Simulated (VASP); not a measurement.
ScCuS2:

```xyz
4
Lattice="3.7333 0.0000 0.0000 -1.8666 3.2331 0.0000 0.0000 0.0000 6.0980" Properties=species:S:1:pos:R:3 pbc="T T T"
Cu    0.0000    2.1554    2.5160
Sc    0.0000    0.0000    0.0000
S     1.8667    1.0777    1.5501
S     0.0000    2.1554    4.7320
```

```yaml
Program: VASP 6.6.1
Task: single point
Functional: PBE
Potentials_or_basis: VASP PAW PBE potentials, release 64 (Cu, Sc_sv, S)
Cutoff: 520 eV
k_mesh: 8 × 8 × 5
Occupations: fermi-dirac, width 0.05 eV
Spin: no spin polarisation
```

On this cell: pressure 0.2 GPa; largest force 0.406 eV/Å; band gap on the k mesh 0.92 eV, indirect (least direct gap 1.56 eV).

The same run follows on a disturbed copy (atoms moved at random, drawn with an rms of 0.05 Å):

```xyz
4
Lattice="3.7333 0.0000 0.0000 -1.8666 3.2331 0.0000 0.0000 0.0000 6.0980" Properties=species:S:1:pos:R:3 pbc="T T T"
Cu    0.0298    2.1630    2.5087
Sc   -0.0017   -0.0060   -0.0183
S     1.8285    1.1077    1.6059
S    -0.0011    2.1915    4.7206
```

Problem. What changes?

Solution. The energy moves by +5.1 meV/atom; pressure 0.1 GPa; largest force 0.447 eV/Å; band gap on the k mesh 0.75 eV, indirect (least direct gap 1.41 eV).

Forces on the atoms (eV/Å):
```
Cu  -0.193  0.083 -0.395
Sc  -0.022  0.151  0.313
S    0.270 -0.107 -0.325
S   -0.055 -0.128  0.407
```

Stress tensor (GPa, compression positive):
```
 0.72 -0.50 -0.14
-0.50 -0.13  0.48
-0.14  0.48 -0.14
```

Caveats: an odd mesh through Γ misses points on the zone boundary, where band edges often lie.

Time and hardware: of two timed runs behind this (PBE single point; inputs of 4 atoms), the shorter took 51 s of wall time and the longer 5 min, on one MPI rank of Intel Xeon Platinum 8559C (Emerald Rapids). Launch command: `mpirun -np 1 vasp_std > vasp.out`. The hosts were shared with other jobs, which can slow a run.
